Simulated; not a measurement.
**Structure relaxation of InPt3**

Method: DFT PBE, scalar-relativistic, plane waves, PAW. Cutoff 420 eV, Γ-centred k mesh, Gaussian smearing, no spin polarisation in the final step.

The start is a database structure of InPt3, space group Pm-3m (No. 221).

```
In Pt
1.0
     3.98800    0.00000    0.00000
     0.00000    3.98800    0.00000
     0.00000    0.00000    3.98800
In Pt
1 3
Direct
  0.00000 0.00000 0.00000
  0.50000 0.50000 0.00000
  0.00000 0.50000 0.50000
  0.50000 0.00000 0.50000
```

Steps on the 4×4×4 mesh (4 atoms). 5 of 5 steps are shown, and the free energy counts from the last. Trial steps that were taken back and renewals of the plane-wave basis can be among the rows.

```tsv
step	ΔF (meV/atom)	V (Å³/atom)	P (GPa)
1	20.6	15.86	9.75
2	67.4	18.04	-13.22
3	1.2	16.71	-1.70
4	0.3	16.57	-0.04
5	0.0	16.57	-0.06
```

A final relaxation ran on a 12×12×12 mesh. The relaxed crystal, Pm-3m (No. 221):

```
In Pt
1.0
     4.04932    0.00000    0.00000
     0.00000    4.04932    0.00000
     0.00000    0.00000    4.04932
In Pt
1 3
Direct
  0.00000 0.00000 0.00000
  0.50000 0.50000 0.00000
  0.00000 0.50000 0.50000
  0.50000 0.00000 0.50000
```

For InPt3, the volume per atom is 16.60 Å³ and the density is 17.51 g/cm³. The energy over the elements is -0.35 eV/atom and the gap on the 12×12×12 mesh is 0 eV (a metal).

The zero of energy is the elements' standard structures at the same level; no fitted shifts are applied.

The final run used a 12×12×12 mesh on its 4-atom cell and 0.10 eV smearing. The k mesh leaves about 4 meV/atom of noise in metals. Spin–orbit coupling is left out.

Symmetry constrained the relaxation, so the result can be a saddle point.

Cost: 3 runs of about 1.1 core-minutes in all, on Arm Neoverse V1 (shared hosts).